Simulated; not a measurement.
# Phonons of NaFeO2

The computed numbers are results of PBE+U (U_eff = 4 eV on Fe 3d), scalar-relativistic (collinear spin) in a plane-wave PAW code at 420 eV, Gaussian smearing of 0.05 eV; PAW files: the program's generated set soft_2.

```
Na Fe O
1.0
     1.53503    0.88625    5.42920
    -1.53503    0.88625    5.42920
     0.00000   -1.77250    5.42920
Na Fe O
1 1 2
Direct
  0.00000 0.00000 0.00000
  0.50000 0.50000 0.50000
  0.23419 0.23419 0.23419
  0.76581 0.76581 0.76581
```

The chain of runs began from a cell as deposited in COD, expanded in volume. Of that entry: the entry's cell lengths or inner coordinates differ somewhat from later room-temperature determinations.

Moments typed, the run going on from the state of an earlier one (μB, in the order of the atoms): 0.0, 4.36, 0.0, 0.0.

The spin moment ends at 5.00 μB for each cell as shown.

Force constants come from finite displacements in a 2×2×2 supercell (the unit cell's 8×8×8 k-mesh, folded to it); the long-range dipole term is included. Points in reciprocal vectors of this cell: Γ = (0.000, 0.000, 0.000), T = (0.500, 0.500, 0.500), H2 = (0.816, 0.184, 0.500), H0 = (0.500, -0.184, 0.184), L = (0.500, 0.000, 0.000), S0 = (0.342, -0.342, 0.000), S2 = (0.658, 0.000, 0.342), F = (0.500, 0.000, 0.500).

**Question.** Is the structure dynamically stable along this path, and where does the spectrum end?

**Answer.** Yes: no branch is imaginary beyond numerical noise. The highest frequency is 554 cm⁻¹, between F and Γ. Points that don't fit the supercell are interpolated. At Γ the polar modes depend on the direction of approach; the table gives the limit along the path's first leg.

Frequencies at the named points (cm⁻¹, imaginary ones negative):
```
point                                         ω (cm⁻¹)
    Γ        0 0 0 159 159 267 267 326 326 331 514 536
    T    78 78 143 143 154 260 260 279 330 330 529 529
   H2  154 199 223 226 257 272 358 365 370 432 446 460
   H0  154 199 223 226 257 272 358 365 370 432 446 460
    L  165 171 173 223 267 301 320 342 370 417 449 515
   S0  154 201 218 239 251 270 358 366 370 437 444 456
   S2  154 201 218 239 251 270 358 366 370 437 444 456
    F  155 162 176 206 265 311 317 344 349 409 463 521
```

**Question.** What does the harmonic approximation give for the vibrational free energy, entropy and heat capacity?

**Answer.** Zero-point energy 55.9 meV/atom.
```json
{"T (K)": "100", "F_vib (meV/atom)": "54.7", "S (J/K per mole of atoms)": "3.9", "C_V (J/K per mole of atoms)": "8.2"}
{"T (K)": "200", "F_vib (meV/atom)": "46.2", "S (J/K per mole of atoms)": "12.7", "C_V (J/K per mole of atoms)": "17.0"}
{"T (K)": "300", "F_vib (meV/atom)": "28.9", "S (J/K per mole of atoms)": "20.4", "C_V (J/K per mole of atoms)": "20.7"}
{"T (K)": "400", "F_vib (meV/atom)": "4.5", "S (J/K per mole of atoms)": "26.6", "C_V (J/K per mole of atoms)": "22.4"}
{"T (K)": "500", "F_vib (meV/atom)": "-25.8", "S (J/K per mole of atoms)": "31.7", "C_V (J/K per mole of atoms)": "23.3"}
{"T (K)": "600", "F_vib (meV/atom)": "-60.9", "S (J/K per mole of atoms)": "36.0", "C_V (J/K per mole of atoms)": "23.7"}
{"T (K)": "700", "F_vib (meV/atom)": "-100.1", "S (J/K per mole of atoms)": "39.7", "C_V (J/K per mole of atoms)": "24.1"}
{"T (K)": "800", "F_vib (meV/atom)": "-142.9", "S (J/K per mole of atoms)": "42.9", "C_V (J/K per mole of atoms)": "24.3"}
{"T (K)": "900", "F_vib (meV/atom)": "-188.9", "S (J/K per mole of atoms)": "45.7", "C_V (J/K per mole of atoms)": "24.4"}
{"T (K)": "1000", "F_vib (meV/atom)": "-237.7", "S (J/K per mole of atoms)": "48.3", "C_V (J/K per mole of atoms)": "24.5"}
```

The highest mode, 554 cm⁻¹, is worth 800 K. At 300 K the heat capacity has reached 83 % of the classical limit 3R = 24.9 J/K per mole of atoms, since the stiffer modes are still partly frozen out.

Run time: 10 min on 4 threads of Arm Neoverse V2 (shared host), peak memory 4.7 GiB.

Open d and f shells can converge to several self-consistent states; this is the one that the run reached. Site moments are of spin, integrated over atomic spheres. Only parallel moments were tried, so the real magnetic order may be another.
